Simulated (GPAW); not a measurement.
Here is a GPAW 26.7.0 calculation.

File run.py:

```python
from ase.eos import EquationOfState
from ase.io import Trajectory, read
from ase.units import GPa
from gpaw import GPAW

atoms = read('InAs.cif')

traj = Trajectory('eos.traj', 'w')
volumes, energies = [], []
for x in [0.94, 0.96, 0.98, 1.0, 1.02, 1.04, 1.06]:
    a = atoms.copy()
    a.set_cell(atoms.cell * x**(1 / 3), scale_atoms=True)
    calc = GPAW(mode='lcao',
                h=0.18,
                basis='dzp',
                xc='PBE',
                kpts={'size': (5, 5, 3), 'gamma': True},
                occupations={'name': 'fermi-dirac', 'width': 0.05},
                convergence={'density': 1e-05, 'energy': 1e-05},
                maxiter=150,
                txt=f'eos-{x:.2f}.txt')
    a.calc = calc
    energies.append(a.get_potential_energy(force_consistent=True))
    volumes.append(a.get_volume())
    calc.write(f'eos-{x:.2f}.gpw')
    traj.write(a)
    print(f'{x:.2f} {volumes[-1]:10.4f} A^3 {energies[-1]:14.6f} eV', flush=True)

v0, e0, B = EquationOfState(volumes, energies, eos='birchmurnaghan').fit()
print(f'V0 = {v0:.4f} A^3, E0 = {e0:.6f} eV, B0 = {B / GPa:.2f} GPa')
```

InAs.cif

```cif
data_InAs
_cell_length_a 4.31139970
_cell_length_b 4.31139970
_cell_length_c 7.08878558
_cell_angle_alpha 90.00000000
_cell_angle_beta 90.00000000
_cell_angle_gamma 120.00000000
_space_group_name_H-M_alt 'P1'
_space_group_name_Hall 'P 1'
_space_group_IT_number 1
loop_
_space_group_symop_operation_xyz
'x,y,z'
loop_
_atom_site_label
_atom_site_type_symbol
_atom_site_symmetry_multiplicity
_atom_site_Wyckoff_symbol
_atom_site_fract_x
_atom_site_fract_y
_atom_site_fract_z
_atom_site_occupancy
In1 In 1 a 0.3333333333 0.6666666667 0.0005881400 1
In2 In 1 a 0.6666666667 0.3333333333 0.5005881400 1
As1 As 1 a 0.3333333333 0.6666666667 0.3749118600 1
As2 As 1 a 0.6666666667 0.3333333333 0.8749118600 1
```

Potentials or basis: GPAW PAW data sets (gpaw-data 1.2.1), lcao:dzp.

The run is started by

```sh
$ OMP_NUM_THREADS=1 python run.py
```

**Question.** What does it give for the bulk modulus at fixed shape and positions?

**Answer.** 50 GPa.

**Question.** Predict the equilibrium volume.

**Answer.** 29.76 Å³/atom.

Energy against volume, from the lowest point:
```
volume (Å³/atom)  energy (meV/atom)
          26.817              54.36
          27.387              34.03
          27.958              18.90
          28.529               8.50
          29.099               2.35
          29.670               0.00
          30.240               1.10
```

Caveat: the cell was scaled at fixed shape and fractional positions, which overstates the stiffness of a crystal with free parameters, most of all of layers and chains; the basis of atomic orbitals isn't converged, which shifts pressures, moduli and gaps.

Timing: the PBE equation of state behind this (4 atoms in its input) took 3.2 min of wall time on one thread of AMD EPYC 9R45 (Zen 5). The host was shared, so the time is rough.
